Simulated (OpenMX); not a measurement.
# CoO (Fm-3m) in OpenMX: a series of runs, part 2 of 2

OpenMX 3.8.5. The steps go on from the part before.

## 3. Single point, LDA, collinear spin, ferromagnetic start, 9.68 Å³/atom

CoO.dat reads:

```
System.CurrrentDirectory             ./
System.Name                          CoO
DATA.PATH                            ./DFT_DATA13
level.of.stdout                      1
level.of.fileout                     0
Species.Number                       2
<Definition.of.Atomic.Species
  Co  Co6.0H-s3p2d2          Co_CA13H
  O   O6.0-s2p2d1            O_CA13
Definition.of.Atomic.Species>

Atoms.Number                         2
Atoms.SpeciesAndCoordinates.Unit     FRAC
<Atoms.SpeciesAndCoordinates
    1  Co    0.0000000000    0.0000000000    0.0000000000   9.500  7.500
    2  O     0.5000000000    0.5000000000    0.5000000000   3.000  3.000
Atoms.SpeciesAndCoordinates>

Atoms.UnitVectors.Unit               Ang
<Atoms.UnitVectors
     0.0000000000    2.1315000000    2.1315000000
     2.1315000000    0.0000000000    2.1315000000
     2.1315000000    2.1315000000    0.0000000000
Atoms.UnitVectors>

scf.XcType                           LSDA-CA
scf.SpinPolarization                 on
scf.ElectronicTemperature            580.226
scf.energycutoff                     500.0
scf.maxIter                          160
scf.EigenvalueSolver                 band
scf.Kgrid                            11 11 11
scf.Mixing.Type                      rmm-diisk
scf.Init.Mixing.Weight               0.01
scf.Min.Mixing.Weight                0.001
scf.Max.Mixing.Weight                0.2
scf.Mixing.History                   40
scf.Mixing.StartPulay                15
scf.criterion                        1.0e-8
MD.Type                              nomd
```

Potentials or basis: OpenMX 2013 LDA set, Co6.0H-s3p2d2, O6.0-s2p2d1, fixed grid of 32 × 32 × 32 points.

Command:

```console
$ openmx CoO.dat -nt 1 > CoO.std
```

The run converged. Its results:

```yaml
Free_energy: -4427.4604 eV
Band_gap_on_the_k_mesh: none (metal or under the smearing width)
Net_moment: 2.85 μB per cell
Site_moments: Co +2.49; O +0.37 μB
Mulliken_charges: Co +0.43; O -0.43 e
```

Caveat: Mulliken charges move with the basis; the basis of atomic orbitals isn't converged, which shifts pressures, moduli and gaps; a cell with one magnetic atom can't hold antiferromagnetic order, which such compounds often take; semilocal functionals often make such compounds metallic where correlation or magnetic order opens a gap, which also shifts bond lengths.

## 4. Single point, LDA, collinear spin, ferromagnetic start, 9.49 Å³/atom (volume scaled by 0.98)

CoO.dat, as its differences from that of step 3:

```diff
@@ -20,5 +20,5 @@
 <Atoms.UnitVectors
-     0.0000000000    2.1315000000    2.1315000000
-     2.1315000000    0.0000000000    2.1315000000
-     2.1315000000    2.1315000000    0.0000000000
+     0.0000000000    2.1171941998    2.1171941998
+     2.1171941998    0.0000000000    2.1171941998
+     2.1171941998    2.1171941998    0.0000000000
 Atoms.UnitVectors>
@@ -28,3 +28,2 @@
 scf.ElectronicTemperature            580.226
-scf.energycutoff                     500.0
 scf.maxIter                          160
@@ -40 +39,3 @@
 MD.Type                              nomd
+scf.Ngrid                            32 32 32
+scf.energycutoff                     500.0
```

Command:

```console
$ openmx CoO.dat -nt 1 > CoO.std
```

Results (log left out):

```
Free energy            : -4427.4995 eV
Band gap on the k mesh : none (metal or under the smearing width)
Net moment             : 2.80 μB per cell
Site moments           : Co +2.45; O +0.35 μB
Mulliken charges       : Co +0.43; O -0.43 e
```

Caveat: Mulliken charges move with the basis; the basis of atomic orbitals isn't converged, which shifts pressures, moduli and gaps; a cell with one magnetic atom can't hold antiferromagnetic order, which such compounds often take; semilocal functionals often make such compounds metallic where correlation or magnetic order opens a gap, which also shifts bond lengths.

## 5. Single point, LDA, collinear spin, ferromagnetic start, 9.88 Å³/atom (volume scaled by 1.02)

CoO.dat, as its differences from that of step 4:

```diff
@@ -20,5 +20,5 @@
 <Atoms.UnitVectors
-     0.0000000000    2.1171941998    2.1171941998
-     2.1171941998    0.0000000000    2.1171941998
-     2.1171941998    2.1171941998    0.0000000000
+     0.0000000000    2.1456163054    2.1456163054
+     2.1456163054    0.0000000000    2.1456163054
+     2.1456163054    2.1456163054    0.0000000000
 Atoms.UnitVectors>
```

Command:

```console
$ openmx CoO.dat -nt 1 > CoO.std
```

The run converged. Its results:

| Property | Result |
| --- | --- |
| Free energy | -4427.4140 eV |
| Band gap on the k mesh | none (metal or under the smearing width) |
| Net moment | 2.90 μB per cell |
| Site moments | Co +2.52; O +0.38 μB |
| Mulliken charges | Co +0.43; O -0.43 e |

Caveat: Mulliken charges move with the basis; the basis of atomic orbitals isn't converged, which shifts pressures, moduli and gaps; a cell with one magnetic atom can't hold antiferromagnetic order, which such compounds often take; semilocal functionals often make such compounds metallic where correlation or magnetic order opens a gap, which also shifts bond lengths.

## 6. Single point, LDA, collinear spin, ferromagnetic start, 9.30 Å³/atom (volume scaled by 0.96)

CoO.dat, as its differences from that of step 5:

```diff
@@ -20,5 +20,5 @@
 <Atoms.UnitVectors
-     0.0000000000    2.1456163054    2.1456163054
-     2.1456163054    0.0000000000    2.1456163054
-     2.1456163054    2.1456163054    0.0000000000
+     0.0000000000    2.1026924146    2.1026924146
+     2.1026924146    0.0000000000    2.1026924146
+     2.1026924146    2.1026924146    0.0000000000
 Atoms.UnitVectors>
```

Potentials or basis: OpenMX 2013 LDA set, Co6.0H-s3p2d2, O6.0-s2p2d1, fixed grid of 32 × 32 × 32 points.

Command:

```console
$ openmx CoO.dat -nt 1 > CoO.std
```

The run converged. Its results:

- Free energy: -4427.5316 eV
- Band gap on the k mesh: none (metal or under the smearing width)
- Net moment: 2.73 μB per cell
- Site moments: Co +2.40; O +0.33 μB
- Mulliken charges: Co +0.43; O -0.43 e

Caveat: Mulliken charges move with the basis; the basis of atomic orbitals isn't converged, which shifts pressures, moduli and gaps; a cell with one magnetic atom can't hold antiferromagnetic order, which such compounds often take; semilocal functionals often make such compounds metallic where correlation or magnetic order opens a gap, which also shifts bond lengths.

## 7. Single point, LDA, collinear spin, ferromagnetic start, 10.07 Å³/atom (volume scaled by 1.04)

CoO.dat, as its differences from that of step 6:

```diff
@@ -20,5 +20,5 @@
 <Atoms.UnitVectors
-     0.0000000000    2.1026924146    2.1026924146
-     2.1026924146    0.0000000000    2.1026924146
-     2.1026924146    2.1026924146    0.0000000000
+     0.0000000000    2.1595492692    2.1595492692
+     2.1595492692    0.0000000000    2.1595492692
+     2.1595492692    2.1595492692    0.0000000000
 Atoms.UnitVectors>
```

Command:

```console
$ openmx CoO.dat -nt 1 > CoO.std
```

Results (log left out):

* Free energy: -4427.3612 eV
* Band gap on the k mesh: none (metal or under the smearing width)
* Net moment: 2.94 μB per cell
* Site moments: Co +2.55; O +0.39 μB
* Mulliken charges: Co +0.43; O -0.43 e

Caveat: Mulliken charges move with the basis; the basis of atomic orbitals isn't converged, which shifts pressures, moduli and gaps; a cell with one magnetic atom can't hold antiferromagnetic order, which such compounds often take; semilocal functionals often make such compounds metallic where correlation or magnetic order opens a gap, which also shifts bond lengths.

## 8. Single point, LDA, collinear spin, ferromagnetic start, 9.10 Å³/atom (volume scaled by 0.94)

CoO.dat, as its differences from that of step 7:

```diff
@@ -20,5 +20,5 @@
 <Atoms.UnitVectors
-     0.0000000000    2.1595492692    2.1595492692
-     2.1595492692    0.0000000000    2.1595492692
-     2.1595492692    2.1595492692    0.0000000000
+     0.0000000000    2.0879877907    2.0879877907
+     2.0879877907    0.0000000000    2.0879877907
+     2.0879877907    2.0879877907    0.0000000000
 Atoms.UnitVectors>
```

Command:

```console
$ openmx CoO.dat -nt 1 > CoO.std
```

It converged, with:

| Item | Value |
| --- | --- |
| Free energy | -4427.5566 eV |
| Band gap on the k mesh | none (metal or under the smearing width) |
| Net moment | 2.55 μB per cell |
| Site moments | Co +2.27; O +0.28 μB |
| Mulliken charges | Co +0.43; O -0.43 e |

Caveat: Mulliken charges move with the basis; the basis of atomic orbitals isn't converged, which shifts pressures, moduli and gaps; a cell with one magnetic atom can't hold antiferromagnetic order, which such compounds often take; semilocal functionals often make such compounds metallic where correlation or magnetic order opens a gap, which also shifts bond lengths.

## 9. Single point, LDA, collinear spin, ferromagnetic start, 10.27 Å³/atom (volume scaled by 1.06)

CoO.dat, as its differences from that of step 8:

```diff
@@ -20,5 +20,5 @@
 <Atoms.UnitVectors
-     0.0000000000    2.0879877907    2.0879877907
-     2.0879877907    0.0000000000    2.0879877907
-     2.0879877907    2.0879877907    0.0000000000
+     0.0000000000    2.1733047310    2.1733047310
+     2.1733047310    0.0000000000    2.1733047310
+     2.1733047310    2.1733047310    0.0000000000
 Atoms.UnitVectors>
```

Potentials or basis: OpenMX 2013 LDA set, Co6.0H-s3p2d2, O6.0-s2p2d1, fixed grid of 32 × 32 × 32 points.

Command:

```console
$ openmx CoO.dat -nt 1 > CoO.std
```

Results (log left out):

```
Free energy            : -4427.3029 eV
Band gap on the k mesh : none (metal or under the smearing width)
Net moment             : 2.97 μB per cell
Site moments           : Co +2.57; O +0.40 μB
Mulliken charges       : Co +0.43; O -0.43 e
```

Caveat: Mulliken charges move with the basis; the basis of atomic orbitals isn't converged, which shifts pressures, moduli and gaps; a cell with one magnetic atom can't hold antiferromagnetic order, which such compounds often take; semilocal functionals often make such compounds metallic where correlation or magnetic order opens a gap, which also shifts bond lengths.

## 10. Equation of state, LDA, collinear spin, ferromagnetic start

Potentials or basis: OpenMX 2013 LDA set, Co6.0H-s3p2d2, O6.0-s2p2d1, fixed grid of 32 × 32 × 32 points.

No new run: the results of the series are fitted here.

Results:

* Equilibrium volume: 8.61 Å³/atom (rough: see the caveat)
* Bulk modulus: 159 GPa (rough)

Energy against volume, from the lowest point:
| volume (Å³/atom) | energy (meV/atom) |
| --- | --- |
| 9.103 | 0.00 |
| 9.297 | 12.50 |
| 9.490 | 28.52 |
| 9.684 | 48.11 |
| 9.878 | 71.27 |
| 10.071 | 97.69 |
| 10.265 | 126.84 |

Caveat: the fit is doubtful: noisy points or a state that changes with volume; the minimum lies near or beyond the end of the volumes run; volumes in these bases differ from converged ones by about 1 %, for some elements by several; the basis of atomic orbitals isn't converged, which shifts pressures, moduli and gaps.
